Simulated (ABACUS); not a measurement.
**Ti2O under changes of volume**

One of the cells (11.596 Å³/atom); the others are scaled copies at fixed shape and fractional positions:

```
Ti O
1.0
     2.91940    0.00000    0.00000
    -1.45970    2.52827    0.00000
     0.00000    0.00000    4.71300
Ti O
2 1
Direct
  0.33333 0.66667 0.72126
  0.66667 0.33333 0.27874
  0.00000 0.00000 0.00000
```

```yaml
Program: ABACUS 3.10.1
Functional: PBE
Potentials_or_basis: PseudoDojo NC SR 0.4.1 PBE standard
Cutoff: 1361 eV
Density_cutoff: 5442 eV
Basis: DZP LCAO (the cutoffs set its grid)
k_mesh: 10 × 10 × 6
Occupations: fermi-dirac, width 0.05 eV
Spin: no spin polarisation
```

```csv
volume (Å³/atom),energy over the lowest point (meV/atom),pressure (GPa),largest force (eV/Å)
10.900,?,?,?
11.132,76.69,22.7,1.179
11.364,47.83,17.3,1.168
11.596,26.39,12.4,1.154
11.828,11.71,8.0,1.136
12.059,3.10,4.0,1.115
12.291,0.00,0.4,1.092
```

Question: What does the run at 10.900 Å³/atom give?

Answer: Energy over the lowest point 113.71 meV/atom; pressure 28.6 GPa; largest force 1.184 eV/Å.

Worked out: A Birch-Murnaghan fit of order 3 (a polynomial in V^(-2/3)) to the other rows has its minimum at 12.32 Å³/atom, just outside them, with B0 = V·E''(V) = 182 GPa and B' = 4.2 at fixed shape and positions, which overstates the stiffness. It gives 113.77 meV/atom at 10.900 Å³/atom, against the run's 113.71, and -dE/dV = 28.6 GPa, against 28.6.

Energies are extrapolated to zero smearing.

Caveats: the atomic orbitals were generated for these runs and aren't a published set; the basis of atomic orbitals isn't converged, which shifts pressures, moduli and gaps; forces of over 1 eV/Å show positions far from the minimum, so gaps and moduli don't describe the material at rest.

Time and hardware: 7 timed runs behind this (PBE equation of state; inputs of 3 atoms) needed 8.2 to 10 s of wall time each (median 9 s), on 4 MPI ranks of AMD EPYC 7B13 (Zen 3). Launch command: `OMP_NUM_THREADS=1 mpirun -np 4 abacus > log`. The hosts were shared with other jobs, which can slow a run.
